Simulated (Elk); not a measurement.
DyIn₃ (Pm-3m), DFT, LDA (Perdew-Wang)+U, all-electron APW+lo, Dirac cores, scalar-relativistic bands with second-variational spin-orbit coupling in Elk.

Command: `OMP_NUM_THREADS=2 elk`

```
tasks
  0
  15

xctype
  3

rgkmax
  7.5

gmaxvr
  14.0

lmaxapw
  9

lmaxo
  7

lmaxi
  2

nrmtscf
  1.5

nempty
  14

epspot
  1e-06

epsengy
  1e-05

maxscl
  160

lradstp
  4

swidth
  0.0018375

reducebf
  0.5

spinpol
  .true.

cmagz
  .true.

spinorb
  .true.

sppath
  './'

avec
  8.71422205074 0.00000000000 0.00000000000
  0.00000000000 8.71422205074 0.00000000000
  0.00000000000 0.00000000000 8.71422205074

atoms
  2
  'Dy.in'
  1
  0.000000000000 0.000000000000 0.000000000000   0.00000 0.00000 -0.50000
  'In.in'
  3
  0.500000000000 0.000000000000 0.500000000000   0.00000 0.00000 0.00000
  0.000000000000 0.500000000000 0.500000000000   0.00000 0.00000 0.00000
  0.500000000000 0.500000000000 0.000000000000   0.00000 0.00000 0.00000

ngridk
  6 6 6

dft+u
  1 1
  1 3 0.238871 0.018375

wplot
  90 100 1
  0 0.33
```

How does this run end?

The run did not converge.
```
┌─────────────────────────────────┐
│ Elk code version 11.2.3 started │
└─────────────────────────────────┘

┌──────────────────┐
│ Current task : 0 │
└──────────────────┘

[remarks of the patched build are left out]
Warning(gndstate): failed to reach self-consistency after 160 loops

[remarks of the patched build are left out]
┌───────────────────┐
│ Current task : 15 │
└───────────────────┘

[remarks of the patched build are left out]
Info(writelsj):
 muffin-tin L, S and J expectation values written to LSJ.OUT

┌──────────────────┐
│ Elk code stopped │
└──────────────────┘

--- INFO.OUT, end ---
61E-02
   atom 2                    :   0.5997711561E-02
   atom 3                    :   0.6119215934E-02
 total in muffin-tins        :   -4.624020252
 total moment                :   -4.666292059

RMS change in Kohn-Sham potential (target) :   0.4910901161E-01 (  0.1000000000E-05)
Absolute change in total energy (target)   :    1.723377658     (  0.1000000000E-04)

┌───────────────────┐
│ Loop number : 160 │
└───────────────────┘

Reached self-consistent loops maximum

Energies :
 Fermi                       :     0.24167344733406
 sum of occupied eigenvalues :     -18089.465097832
 electron kinetic            :      31858.931739636
 core electron kinetic       :      30940.738482840
 Coulomb                     :     -60935.805224869
 Coulomb potential           :     -48980.367821860
 nuclear-nuclear             :     -3011.8221822845
 electron-nuclear            :     -66935.864771680
 Hartree                     :      9011.8817290949
 Madelung                    :     -36445.621313940
 xc potential                :     -967.77211478313
 xc effective B-field        :    -0.26393237456500
 external B-field            :      0.0000000000000
 exchange                    :     -700.61526176725
 correlation                 :     -20.693432766739
 DFT+U                       :      1.0145849093422
 electron entropic           :    -0.15695797976724E-02
 total energy                :     -29797.169164438
 (external B-field energy excluded from total)

Density of states at Fermi energy :    142.7295958
 (states/Hartree/unit cell)

Estimated indirect band gap :   0.1564731794E-04
 from k-point 3 to k-point 25
Estimated direct band gap   :   0.1561345764E-02
 at k-point 10

Charges :
 core                        :    136.0000000
 valence                     :    77.00000000
 interstitial                :    6.512341590
 muffin-tins (core leakage)
  species : 1 (Dy)
   atom 1                    :    64.32195858     (  0.3561862229E-05)
  species : 2 (In)
   atom 1                    :    47.38889607     (  0.1311982592E-03)
   atom 2                    :    47.38889607     (  0.1311982592E-03)
   atom 3                    :    47.38790770     (  0.1312155992E-03)
 total in muffin-tins        :    206.4876584
 total calculated charge     :    212.9994026
 total charge                :    213.0000000
 error                       :   0.5973619257E-03

Moments :
 interstitial                :  -0.3630919625E-01
 muffin-tins
  species : 1 (Dy)
   atom 1                    :   -4.400104842
  species : 2 (In)
   atom 1                    :   0.5597962889E-02
   atom 2                    :   0.5597962889E-02
   atom 3                    :   0.6654194219E-02
 total in muffin-tins        :   -4.382254722
 total moment                :   -4.418563918

┌──────────────────────────────┐
│ Self-consistent loop stopped │
└──────────────────────────────┘

Warning : core states of species 2 leak from the muffin-tin :   0.1312155992E-03

Warning : forces or DFT+U at lmaxo under 8 : 7

Wrote STATE.OUT
```

Run time: the Elk run behind this (4 atoms in its input) lasted 33 min of wall time on 2 threads of Arm Neoverse V1. The host was shared with other jobs, which can slow a run.
